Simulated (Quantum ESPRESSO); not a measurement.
TiTe, 4 atoms in the cell. The typed cell holds 4 atoms: a = 3.842 Å, b = 3.842 Å, c = 6.403 Å, α = 90.00°, β = 90.00°, γ = 120.00°.  The cell isn't the ideal one: atoms moved at random, drawn with an rms of 0.05 Å.

* Program: Quantum ESPRESSO 7.5
* Task: single point
* Functional: PBE
* Potentials or basis: SSSP 1.3 efficiency PBE
* Cutoff: 748 eV
* Density cutoff: 5987 eV
* k mesh: 8 × 8 × 4
* Occupations: fermi-dirac, width 0.05 eV
* Spin: no spin polarisation
* Mixing beta: 0.5
* Most SCF iterations: 120
* SCF threshold: 8e-10 Ry

Potentials or basis: SSSP 1.3 efficiency PBE.

Run with:

```sh
$ OMP_NUM_THREADS=1 pw.x -in pw.in > pw.out
```

Hardware: 1 thread of Arm Neoverse V1, on a shared host.

Q: Estimate the wall time of this run.

A: Wall time 4.9 min on 1 thread of Arm Neoverse V1, with other jobs on the host, peak memory 0.53 GiB. Counts: scf iterations 12, k pools 1, bands 26, k points 132, g dense 85965.
